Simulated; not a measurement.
LuAl2Ge2

**What was measured.** A cell as deposited of trigonal LuAl2Ge2 (space group P-3m1), temperature not stated, from the Crystallography Open Database (2002), has a, c = 4.160, 6.615 Å and 19.83 Å³/atom.

Method: PBE, scalar-relativistic; no spin polarisation; PAW, 420 eV, 8×8×4 k-mesh, Gaussian smearing of 0.05 eV. The datasets are the program's generated set soft_2.

```
Lu Al Ge
1.0
     4.28139    0.00000    0.00000
    -2.14069    3.70779    0.00000
     0.00000    0.00000    6.43962
Lu Al Ge
1 2 2
Direct
  0.00000 0.00000 0.00000
  0.33333 0.66667 0.65093
  0.66667 0.33333 0.34907
  0.33333 0.66667 0.25151
  0.66667 0.33333 0.74849
```

The chain of runs began from a cell as deposited in COD, expanded in volume.

The geometry was relaxed with PBE and stays fixed; the gap of the first row includes a band path, the others are on their meshes. A negative pressure means that the level wants a smaller cell.

```csv
level,k-mesh,gap (eV),P (GPa),f electrons (Löwdin),rough cost (core-min)
PBE,8×8×4,metal,0.0,13.99,–
PBEsol,8×8×4,metal,-2.7,13.99,0.06
PBE with spin–orbit coupling,8×8×4,metal,-0.1,13.99,0.4
r²SCAN,"8×8×4, 500 eV",metal,-1.9,13.99,0.13
```

Q: Give the gap and the pressure for LDA (8×8×4).

A: Gap zero (metallic), pressure -5.0 GPa; cost of the order of 3 core-seconds.

**Reading the ladder.**

To first order a pressure P at this geometry moves the equilibrium volume by ΔV/V ≈ P/B0, with B0 = 72 GPa from PBE's equation of state: r²SCAN −1.86/72.3 = −2.6 %, about 19.9 Å³/atom; PBEsol −2.70/72.3 = −3.7 %, about 19.7 Å³/atom; LDA −4.96/72.3 = −6.9 %, about 19.0 Å³/atom (from 20.45). These are estimates, not relaxations, and those over 6 % overshoot where the cell shrinks, since it stiffens.

The database's cell has 19.83 Å³/atom; among these estimates r²SCAN comes closest, with PBEsol about as close.

The pressures rise from LDA over PBEsol to PBE. The gradient terms favour an uneven density and so weaken the binding; PBEsol's are smaller than PBE's, and LDA has none.

**Against experiment.** PBE gives 4.281, 6.440 Å and 20.45 Å³/atom, +3.1 % in volume (+1.0 % in length) from the database's cell. The axes miss by +2.9 %, −2.7 %, so errors cancel in the volume. PBE usually overestimates volumes by a few per cent. The static lattice also lacks zero-point motion and thermal expansion, roughly 0.8 to 2.1 % in volume at 300 K (room temperature assumed) by Grüneisen's rule, γ·3k_BT/(B0·V0) with γ of 1 to 2.5, so its own overestimate is larger than the figure.

The cell is a metal with an odd number of electrons, and spin polarisation wasn't tried.

Pressures are a third of the stress tensor's trace; costs are rough, on shared cores (AMD EPYC 9R45 96-Core Processor (Zen 5)).

LuAl2Ge2 is metallic at every level, as electron counting predicts. Trivalent Lu gives the Al–Ge layers one electron more than the closed-shell Zintl count met by divalent CaAl2Si2-type compounds, and the extra electron enters states above the bonding manifold, probably of mixed Lu 5d and Al–Ge antibonding character. The f count of 13.99 fits a filled, essentially core-like 4f shell. This also explains why spin–orbit coupling hardly alters the pressure: splitting a full shell yields almost no net bonding energy, and the coupling acts only weakly on the broad valence bands.

The more serious disagreement with experiment is in the shape of the cell, which PBE makes too wide in the plane and too short along the stacking axis. Uniform overestimation of bond lengths would not do this; it suggests an error in the balance between bonding within the Al–Ge layers and Lu-mediated bonding between them, from either the functional or the datasets. As the pressures are isotropic averages, the better volumes estimated for r²SCAN and PBEsol don't show that either corrects the axial ratio.
